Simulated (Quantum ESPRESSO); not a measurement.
# BaTiO3 (Barioperovskite) in Quantum ESPRESSO: the effect of target pressure

BaTiO3 (Barioperovskite):

```
Ba Ti O
1.0
     3.98550    0.00000    0.00000
     0.00000    2.83690    2.84515
     0.00000   -2.83690    2.84515
Ba Ti O
1 1 3
Cartesian
  0.0000 0.0000 0.0000
  1.9928 0.0000 2.9157
  1.9928 1.3804 4.2594
  1.9928 -1.3804 4.2594
  0.0000 0.0000 2.7735
```

Alike in all runs:

```yaml
Program: Quantum ESPRESSO 7.5
Task: phonons
Functional: LDA
Potentials_or_basis: PseudoDojo 0.4.1 SR LDA standard
Cutoff: 1143 eV
Density_cutoff: 4572 eV
k_mesh: 2 × 2 × 2, shifted
Occupations: fermi-dirac, width 0.05 eV
Spin: no spin polarisation
```

Each run relaxes the cell or the atoms first.

```csv
target pressure,relaxed volume (Å³/atom),dielectric constant (mean),highest phonon frequency (cm⁻¹)
0 GPa,?,?,?
5 GPa,11.88,5.95,521
10 GPa,11.63,5.94,538
20 GPa,11.19,5.94,579
40 GPa,10.51,5.95,667
```

Q: What does the run with target pressure 0 GPa give?

A: Relaxed volume 12.17 Å³/atom; dielectric constant 5.97 mean; highest phonon frequency 506 cm⁻¹.

Worked out: In Murnaghan's law V^(-B') rises as a straight line in P. The other rows fit best with B' = 3.9, V0 = 12.16 Å³/atom and B0 = 203 GPa, which gives 12.16 Å³/atom at 0 GPa, against the run's 12.17. A straight line through the other rows of the dielectric constant, of slope 0.000104  per GPa, extrapolates to 5.94 , against the run's 5.97. A parabola through the other rows of the highest phonon frequency, of slope 3.47 cm⁻¹ per GPa there, extrapolates to 503 cm⁻¹, against the run's 506.

Caveats: all runs use coarse meshes; this release of the barium file is off; the cell relaxed to another space group than the one typed; the cell is more than 3 GPa from zero pressure, which shifts response properties (some runs); the volume moved by over 15 % at a fixed basis, so the end points are rough (some runs).

Time and hardware: 5 timed runs behind this (LDA phonon) took 4.2 to 5 min of wall time each (median 4.7 min), on one thread of Intel Xeon 6975P-C (Granite Rapids). The hosts were shared, so the times are rough.
